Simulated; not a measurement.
## Co3Ge2: how the energy converges with the cutoff

Co3Ge2, P-6m2, a = 3.902 Å, c = 4.840 Å. The structure is a Materials Project entry; whether it is the stable form wasn't checked. The program: PBE, PAW, cutoff varied, Γ-centred 12×12×8 mesh on 5 atoms, Gaussian smearing 0.10 eV; collinear spin, largest moment 0.9 μB. Single points at one geometry, the cutoff alone changed; ΔE is the energy at zero smearing over the run at 850 eV (runs within 0.3 meV/atom of it are left out). The runs at 150, 200 eV ended in another magnetic state and are left out. The runs up to 380 eV lie under the cutoff recommended for these PAW datasets.

| cutoff (eV) | ΔE (meV/atom) |
| --- | --- |
| 250 | 2944.52 |
| 300 | 399.98 |
| 350 | 33.20 |
| 380 | 7.34 |
| 420 | 3.07 |
| 460 | 2.01 |
| 520 | 0.84 |
| 600 | ? |

Assume ΔE falls exponentially with the cutoff, fit y = ln ΔE against x, the cutoff in eV, to the other rows, and predict the missing value.

y = 7.988, 5.991, 3.503, 1.993, 1.122, 0.698, -0.174. Means x = 382.9, y = 3.0173; Σ(Δx)² = 51743, ΣΔxΔy = -1607; the slope is their ratio. y = 14.91 − 0.03105 x, a factor of ten per 74 eV. At 600 eV this gives ΔE = 0.02 meV/atom. The run gave 0.43, a ratio of 0.05. Between neighbouring rows the decay runs from a factor of ten per 46 eV to one per 275 eV, so one exponential is only a rough guide. The fast fall gives way to a slow tail, so a fit to low cutoffs promises convergence too early.

Run times: 12 of the runs behind this (PBE single point; inputs of 5 atoms) took 81 s to 8.1 min of wall time each (median 2.8 min), on one thread of Intel Xeon at 2.5 GHz (Skylake/Cascade Lake) or Intel Xeon at 2.7 GHz. Launch command: `dft run input.yaml --threads 1 --pin off --max-ram 2560MiB --backend cpu --events-out ev --progress --plain --runs-dir out`. The hosts were shared, so the times are rough. The program was a development build.
